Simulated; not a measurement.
The system is TiP.

```
Ti P
1.0
     4.23391    0.00000    0.00000
    -2.11696    3.66667    0.00000
     0.00000    0.00000    4.87092
Ti P
2 2
Direct
  0.33333 0.66667 0.25000
  0.66667 0.33333 0.75000
  0.66667 0.33333 0.25000
  0.33333 0.66667 0.75000
```

The cell comes from a database or a generator and needn't be the stable form of this composition.

| Quantity | Value |
| --- | --- |
| Program | unnamed code |
| Task | relaxation of cell and atoms |
| Functional | HSE06 |
| Potentials or basis | built-in PAW |
| Cutoff | 420 eV (not typed: the program's choice for these potentials) |
| k mesh | 4 × 4 × 4 |
| Occupations | fermi-dirac, width 0.05 eV |
| Spin | no spin polarisation |

At the start: volume 18.90 Å³/atom.

Task: How do energy, volume and symmetry change on relaxing?

Result: It ends after 5 steps and the volume is 18.49 Å³/atom (-2.2 %); space group P6_3/mmc (No. 194, to 0.05 Å).

The path:
| step | energy change (eV) | largest force (eV/Å) | volume (Å³) |
| --- | --- | --- | --- |
| 1 | 0.0000 | 0.0000 | 75.62 |
| 2 | -0.0136 | 0.0000 | 74.08 |
| 3 | -0.0140 | 0.0000 | 73.95 |
| 4 | -0.0140 | 0.0000 | 73.96 |
| 5 | -0.0137 | 0.0000 | 73.96 |

Final structure:
```
Ti P
1.0
     4.20713    0.00000    0.00000
    -2.10356    3.64348    0.00000
     0.00000    0.00000    4.82473
Ti P
2 2
Direct
  0.33333 0.66667 0.25000
  0.66667 0.33333 0.75000
  0.66667 0.33333 0.25000
  0.33333 0.66667 0.75000
```

Caveat: the k mesh is coarse (spacing up to 0.43 Å⁻¹), so the values aren't converged, least of all with exact exchange; the plane-wave basis is chosen anew once the cell has moved, so the energies of steps on either side of that aren't comparable; the PAW data sets come from PBE, with cores solved anew for the run's functional, which leaves a small shift of forces and pressure.

The HSE06 cell relaxation behind this (4 atoms in its input) took 72 s on one NVIDIA H100 GPU, with 2 threads of AMD EPYC 7R13 (Zen 3). The host was shared with other jobs. The program was a development build.
